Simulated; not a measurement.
The system is InTe.

```
CELL_PARAMETERS angstrom
0.00000 3.08000 3.08000
3.08000 0.00000 3.08000
3.08000 3.08000 0.00000
ATOMIC_POSITIONS crystal
Te 0.50000 0.50000 0.50000
In 0.00000 0.00000 0.00000
```

```yaml
Program: an electronic-structure code
Task: relaxation of cell and atoms
Functional: RPBE
Dispersion: D3(BJ)
Potentials_or_basis: built-in PAW
Cutoff: "420 eV (not typed: the program's choice for these potentials)"
k_mesh: 8 × 8 × 8
Occupations: fermi-dirac, width 0.05 eV
Spin: no spin polarisation
```

At the start: volume 29.22 Å³/atom.

Question: How do energy, volume and symmetry change on relaxing?

Answer: It ends after 6 steps and the volume is 23.97 Å³/atom (-18.0 %); space group Fm-3m (No. 225, to 0.05 Å).

Step by step:
```csv
step,energy change (eV),largest force (eV/Å),volume (Å³)
1,0.0000,0.0000,58.44
2,-0.3904,0.0000,50.30
3,-0.4144,0.0000,47.12
4,-0.4178,0.0000,48.05
5,-0.4179,0.0000,47.94
6,-0.4153,0.0000,47.94
```

Final structure:
```yaml
crystal:
  lattice:
    - [0.00000, 2.88328, 2.88328]
    - [2.88328, 0.00000, 2.88328]
    - [2.88328, 2.88328, 0.00000]
  atoms:
    - { symbol: Te, position: [0.50000, 0.50000, 0.50000] }
    - { symbol: In, position: [0.00000, 0.00000, 0.00000] }
```

Caveat: the volume moved by over 15 %; the plane-wave basis is chosen anew once the cell has moved, so the energies of steps on either side of that aren't comparable; the volume moved by -18 % from the deposited cell, more than functionals usually miss; the PAW data sets come from PBE, with cores solved anew for the run's functional, which leaves a small shift of forces and pressure.

Time and hardware: the RPBE+D3(BJ) cell relaxation behind this (2 atoms in its input) took 3.9 s on 2 threads of Arm Neoverse V2, with a peak memory of 0.35 GiB. The command was `dft run input.yaml --threads 2 --pin off --max-ram 5632MiB --backend cpu --events-out ev --progress --plain --runs-dir out`. The host was shared with other jobs. The program was a development build.
